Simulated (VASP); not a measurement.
LuN: equation of state with PBE

Crystal: LuN.

```
Lu N
1.0
     0.00000    2.38300    2.38300
     2.38300    0.00000    2.38300
     2.38300    2.38300    0.00000
Lu N
1 1
Direct
  0.00000 0.00000 0.00000
  0.50000 0.50000 0.50000
```

```
Program                : VASP 6.6.1
Task                   : equation of state
Functional             : PBE
Potentials or basis    : VASP PAW PBE potentials, release 64 (Lu, N)
Cutoff                 : 520 eV
k mesh                 : 10 × 10 × 10
Occupations            : fermi-dirac, width 0.05 eV
Spin                   : no spin polarisation
Further INCAR settings : ALGO = Normal; EDIFF = 1e-07; NBANDS = 22
```

- Equilibrium volume: 13.58 Å³/atom
- Bulk modulus: 170 GPa
- Pressure derivative of the bulk modulus: 4.1

Energy against volume, from the lowest point:
| volume (Å³/atom) | energy (meV/atom) |
| --- | --- |
| 12.720 | 32.43 |
| 12.991 | 14.70 |
| 13.262 | 4.13 |
| 13.532 | 0.00 |
| 13.803 | 1.70 |
| 14.074 | 8.68 |
| 14.344 | 20.43 |

All runs of the series together: 2.8 min on 1 thread of AMD EPYC 9R45 (Zen 5), on a shared host.

The run has no spin-orbit coupling, so splittings on Lu are missing. Zero-point motion and thermal expansion aren't in these numbers.
